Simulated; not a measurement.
## SiO2 (R32), frozen normal mode

Theory: DFT r2SCAN, scalar-relativistic, plane waves, PAW. Cutoff 500 eV, Γ-centred 6×6×6 k-points, Gaussian smearing of 0.05 eV. No spin polarisation. Energies are free energies at this smearing, counted from the undisturbed cell; pressure is positive in compression.

Zero of the scan (relaxed at this level; this form isn't the usual structure):

```yaml
crystal:
  lattice:
    - [3.97848, 2.29698, 2.61617]
    - [-3.97848, 2.29698, 2.61617]
    - [0.00000, -4.59395, 2.61617]
  atoms:
    - { symbol: Si, position: [0.71533, 0.28467, 0.50000] }
    - { symbol: Si, position: [0.50000, 0.71533, 0.28467] }
    - { symbol: Si, position: [0.28467, 0.50000, 0.71533] }
    - { symbol: O, position: [0.30958, 0.69042, 0.50000] }
    - { symbol: O, position: [0.50000, 0.30958, 0.69042] }
    - { symbol: O, position: [0.69042, 0.50000, 0.30958] }
    - { symbol: O, position: [0.00000, 0.33396, 0.66604] }
    - { symbol: O, position: [0.66604, 0.00000, 0.33396] }
    - { symbol: O, position: [0.33396, 0.66604, 0.00000] }
```

A zone-centre mode of this cell is frozen in: each atom moves by x times its row below, so x is the largest displacement.
```
atom ux uy uz
 Si1   0.000  -0.271  -0.010
 Si2   0.234   0.135  -0.010
 Si3  -0.234   0.135  -0.010
  O4   0.000   0.234  -0.510
  O5  -0.203  -0.117  -0.510
  O6   0.203  -0.117  -0.510
  O7  -0.736  -0.425   0.528
  O8   0.736  -0.425   0.528
  O9   0.000   0.850   0.528
```

Over the sampled range (-0.2000 to 0.1750), is the undisturbed cell the lowest point?

Yes, every other sampled point lies higher (or within rounding). The harmonic wavenumber of this mode is 44 cm⁻¹ (no LO–TO term).

Does the gap on the k-mesh survive along the scan?

It is 6.36 eV at the start and stays between 6.36 and 6.37 eV.

The scan:

| x (Å) | ΔE (meV/cell) |
| --- | --- |
| -0.2000 | 24.4 |
| -0.1000 | 3.6 |
| 0.0000 | 0.0 |
| 0.0250 | 0.2 |
| 0.0500 | 0.7 |
| 0.0750 | 1.8 |
| 0.1250 | 6.4 |
| 0.1500 | 10.5 |
| 0.1750 | 16.3 |

Cost: 9 runs of about 2.6 core-minutes in all, on AMD EPYC 9R45 (Zen 5) (shared hosts).